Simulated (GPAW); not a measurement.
CdTe:

```
Te Cd
1.0
     4.63327    0.00000    0.00000
    -2.31663    4.01253    0.00000
     0.00000    0.00000    7.60243
Te Cd
2 2
Cartesian
  2.3166 1.3375 6.6494
  0.0000 2.6750 2.8481
  2.3166 1.3375 3.8040
  0.0000 2.6750 0.0028
```

Measurements of this composition are mostly on another form, of space group No. 216.

Base run:

- Program: GPAW 26.7.0
- Functional: PBEsol
- Potentials or basis: PAW data sets generated in the run's folder for this functional
- Cutoff: 600 eV
- Basis: pw
- k mesh: 6 × 6 × 3
- Occupations: fermi-dirac, width 0.05 eV
- Spin: no spin polarisation

Its results: band gap on the k mesh 0.59 eV, direct; pressure -1.6 GPa; largest force 0.006 eV/Å.

The run is repeated on the same cell with these changes: functional from PBEsol to LDA; potentials or basis from PAW data sets generated in the run's folder for this functional to the program's PAW data sets (release 1.2.1) made for this functional. What comes out?

Band gap on the k mesh 0.44 eV, direct; pressure -3.1 GPa; largest force 0.009 eV/Å.

Caveats: spin-orbit coupling is left out, which moves the levels of the heavy elements.

Wall-clock times with 4 atoms in the input: LDA band structure, 6.9 min; PBEsol band structure, 7.2 min. They ran on one thread of Intel Xeon at 2.5 GHz (Skylake/Cascade Lake). This isn't a like-for-like benchmark. The hosts were shared, so the times are rough.
